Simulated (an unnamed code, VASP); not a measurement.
**MnS: VASP beside the unnamed code**

```
Mn S
1.0
     0.00000    2.33025    2.33025
     2.33025    0.00000    2.33025
     2.33025    2.33025    0.00000
Mn S
1 1
Cartesian
  0.0000 0.0000 0.0000
  2.3302 2.3302 2.3302
```

Alike in both runs: task single point; functional PBE; k mesh 12 × 12 × 12; occupations gaussian, width 0.05 eV; no spin polarisation.

|  | VASP | unnamed code |
| --- | --- | --- |
| version | VASP 6.6.1 | unnamed code |
| potentials or method | VASP PAW PBE potentials, release 64 (Mn_pv, S) | scalar-relativistic, plane waves, PAW |
| plane-wave cutoff (eV) | 520 | 420 |
| valence electrons in the cell | 19 | 21 |

|  | VASP | unnamed code | unnamed code less VASP |
| --- | --- | --- | --- |
| gap on the k mesh at the Fermi level (eV) | none | none | - |
| pressure (GPa) | 3.4 | 3.3 | -0.10 |

A gap of «none» marks a metal or a gap that the smearing closes. The two sets of potentials don't hold the same shells in valence.

Caveats: the run has no spin polarisation; semilocal functionals often make such compounds metallic where correlation or magnetic order opens a gap, which also shifts bond lengths. Spin polarisation is off, so any magnetic state and its effect on volume and gap are missing.

How long it took:

- unnamed code: 1.4 s of wall time on 1 thread of an Arm Neoverse V2, started by `dft run input.yaml --threads 1 --pin off --max-ram 2560MiB --backend cpu --events-out ev --progress --plain --runs-dir out`.

Each run was timed once on a host shared with other jobs, which can slow it. A time includes anything else that the run computed. The unnamed code was a development build. These times show the scale of the cost.
